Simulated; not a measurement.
Crystal: Sn.

```
Sn
1.0
    -2.94014    2.94014    1.59930
     2.94014   -2.94014    1.59930
     2.94014    2.94014   -1.59930
Sn
2
Direct
  0.00000 0.00000 0.00000
  0.75000 0.25000 0.50000
```

Base run:

```yaml
Program: an electronic-structure code
Functional: PBEsol
Potentials_or_basis: all-electron LAPW, scalar-relativistic
Cutoff: 208 eV (chosen from the basis error)
Basis_error_allowed: 0.001 eV/atom
k_mesh: 9 × 9 × 9
Occupations: fermi-dirac, width 0.05 eV
Spin: no spin polarisation
```

Its results: pressure -1.4 GPa.

Q: The run is repeated on the same cell with these changes: functional from PBEsol to r2SCAN. What comes out?

A: Pressure -0.1 GPa.

Two timed runs behind this (inputs of 2 atoms) took 26 s of wall time each, on one thread of Arm Neoverse V1. The hosts were shared, so the times are rough. The program was a development build.
